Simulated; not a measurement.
The cell is an 18-atom cell of KWSbO₆ (Ima2) from a materials database; cell and atoms were relaxed with r2SCAN. Space group Ima2 (No. 46), orthorhombic; conventional cell a = 7.190 Å, b = 10.100 Å, c = 7.538 Å, 15.21 Å³ an atom. Around K lie 6 O at 2.76–3.19 Å; around Sb lie 6 O at 1.96–1.98 Å; around W lie 6 O at 1.76–2.26 Å; around O lie 2 Sb at 1.96 Å and 2 K at 2.82–3.02 Å; around O lie 2 W at 1.76–2.26 Å; around O lie 1 W at 1.89 Å and 1 Sb at 1.97 Å and 1 K at 3.19 Å; around O lie 1 W at 1.90 Å and 1 Sb at 1.98 Å and 1 K at 2.76 Å.

```xyz
18
Lattice="-3.5950 5.0498 3.7692 3.5950 -5.0498 3.7692 3.5950 5.0498 -3.7692" Properties=species:S:1:pos:R:3 pbc="T T T"
K     1.7975   -1.5754    4.5075
K     1.7975    6.6252    0.7384
Sb    3.5950    0.0000   -0.0635
Sb    0.0000    0.0000   -0.0635
W     1.7975    2.6414   -1.7023
W     1.7975    2.4084    2.0669
O    -1.7975    4.2644    3.6533
O     1.7975    3.2278   -0.0386
O     0.4537    1.2986    1.3451
O    -0.4635    6.3529    2.2913
O     0.4635    1.3031    6.0605
O     3.1413    1.2986    1.3451
O     5.3926    0.7854   -0.1159
O     1.7975    1.8220    3.7306
O     3.1316    3.7467    2.2913
O     4.0488   -1.2986    1.3451
O     3.1413    3.7512   -2.4241
O     0.4635    3.7467    2.2913
```

The questions ask for values computed with an electronic-structure code on this geometry. No magnetic order and no zero-point or thermal motion.

Q: What gap does r2SCAN give, and where are the band edges?

A: With r2SCAN the valence top lies at Σ₀–Γ (0.25 of the way from Σ₀) and the conduction bottom at Γ, 3.43 eV higher; the smallest vertical gap, at Σ₀–Γ (0.50 of the way from Σ₀), is 3.63 eV.

Q: How does the gap change from r2SCAN to PBE+SOC (6×6×6)?

A: With PBE+SOC the valence top lies at Σ₀–Γ (0.25 of the way from Σ₀) and the conduction bottom at Γ, 2.96 eV higher; the smallest vertical gap, at Σ₀–Γ (0.50 of the way from Σ₀), is 3.12 eV. Spin-orbit coupling itself accounts for 0.00 eV. The gap differs by -0.47 eV from r2SCAN's.

Q: What does HSE06 give for the gap (4×4×4 mesh)?

A: With HSE06 the valence top lies at Σ₀–Γ (0.25 of the way from Σ₀) and the conduction bottom at Γ, 4.45 eV higher; the smallest vertical gap, at Σ₀–Γ (0.50 of the way from Σ₀), is 4.67 eV. The gap differs by +1.02 eV from r2SCAN's.

Q: How does the gap change from r2SCAN to PBE0 (4×4×4)?

A: The PBE0 gap is indirect, 5.21 eV (Σ₀–Γ (0.25 of the way from Σ₀) to Γ), below the direct gap of 5.44 eV at Σ₀–Γ (0.50 of the way from Σ₀). The gap differs by +1.78 eV from r2SCAN's.

Q: What are ε∞ and the Born charges with r2SCAN?

A: The electronic dielectric tensor ε∞ is 3.53, 3.72 and 3.70 along x, y and z. Born charges, averaged over directions: K +1.26, Sb +5.78, W +6.73, O -2.43 to -2.01 e. The program notes that the ground state's band table doesn't vouch for all the bands that the response reads.

Only the levels marked +SOC include spin-orbit coupling.

Where an edge lies off the special points, it is a point of the mesh or the k point where a search put PBE's edge or least direct gap, reused for the other functionals, whose own edges may lie a little apart.

Cost: 8 timed runs behind this (inputs of 18 atoms) needed 5.4 s to 2.3 min of wall time each (median 30 s), on one NVIDIA H100 GPU, with 4 threads of AMD EPYC 7R13 (Zen 3). Of these: r2SCAN single point, 5.4 s; PBE band structure, 9.5 s; r2SCAN relaxation, 22 s; PBE relaxation, 38 s; HSE06 single point, 2.1 min; PBE0 single point, 2.3 min. The times give a sense of scale, and aren't a controlled comparison. The hosts were shared, so the times are rough. The program was a development build.
